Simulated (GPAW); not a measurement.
Runs of GPAW 26.7.0 on Ni. Symmetry: Fm-3m, No. 225, cubic system. Conventional cell: a = 3.475 Å, b = 3.475 Å, c = 3.475 Å, α = 90.00°, β = 90.00°, γ = 90.00°. Ni (site symmetry m-3m) is surrounded by 12 Ni at 2.46 Å. 

```tsv
task	level	potentials or basis	cell	k mesh	smearing	band path	band points	optimizer	fmax	max steps	gap on the mesh (eV)	pressure (GPa)	moment (μB)	V0 of scaled cells (Å³/atom)	B0 (GPa)
band structure	r2SCAN	GPAW PAW data sets (gpaw-data 1.2.1), pw	as given	11 × 11 × 11	fermi-dirac 0.05 eV	GXWKGLUWLK,UX	60	-	-	-	-	4.8	(c)	-	-
relaxation of cell and atoms	RPBE+D3(BJ)	the program's PAW data sets (release 1.2.1) made for this functional, pw	relaxed	13 × 13 × 13	fermi-dirac 0.05 eV	-	-	LBFGS	0.05 eV/Å	40	none	0.7	0.63	-	-
equation of state	BLYP+D3(BJ)	PAW data sets generated in the run's folder for this functional, pw	as given	11 × 11 × 11	fermi-dirac 0.05 eV	-	-	-	-	-	-	-	-	(d)	215
band structure	LDA	the program's PAW data sets (release 1.2.1) made for this functional, pw	as given	11 × 11 × 11	fermi-dirac 0.05 eV	GXWKGLUWLK,UX	80	-	-	-	-	-8.5	(b)	-	-
equation of state	OLYP	PAW data sets generated in the run's folder for this functional, pw	as given	11 × 11 × 11	fermi-dirac 0.05 eV	-	-	-	-	-	-	-	-	(a)	193
single point	LDA	the program's PAW data sets (release 1.2.1) made for this functional, pw	as given	13 × 13 × 13	gaussian 0.02 eV	-	-	-	-	-	none	-8.4	0.62	-	-
relaxation of cell and atoms	PBEsol+D4	PAW data sets generated in the run's folder for this functional, pw	relaxed	13 × 13 × 13	fermi-dirac 0.05 eV	-	-	BFGS	0.02 eV/Å	60	none	0.0	0.63	-	-
equation of state	BP86	PAW data sets generated in the run's folder for this functional, pw	as given	11 × 11 × 11	fermi-dirac 0.05 eV	-	-	-	-	-	-	-	-	10.97	202
```

Alike in all rows: spin collinear, ferromagnetic start; cutoff (eV) 600.

**Question.** Fill in the values left out.

**Answer.** (a) 11.06; (b) 0.57; (c) 0.77; (d) 10.58.

Caveats: the stock nickel data set gives pressures a few GPa off other programs (some runs); each step starts from the last one's moments, so a moment once lost doesn't come back (some runs); the real-space grid changes only in steps as the cell moves (some runs); pairwise dispersion overbinds metals, which lowers pressure and volume (some runs); the PAW data sets were made with another functional, which shifts forces and pressure a little (some runs).

A k mesh can miss the band edges.

A gap of «none» marks a metal or a gap under the smearing width.

Not every run made on this cell is shown here.

Timing: 8 timed runs behind this took 17 to 97 s of wall time each (median 76 s), on one thread of various Arm Neoverse and Intel Xeon processors. For example: LDA single point, 17 s; LDA band structure, 25 s; PBEsol+D4 cell relaxation, 71 s; BP86 equation of state, 82 s; BLYP+D3(BJ) equation of state, 97 s; OLYP equation of state, 97 s. The times give a sense of scale, and aren't a controlled comparison. The hosts were shared with other jobs.
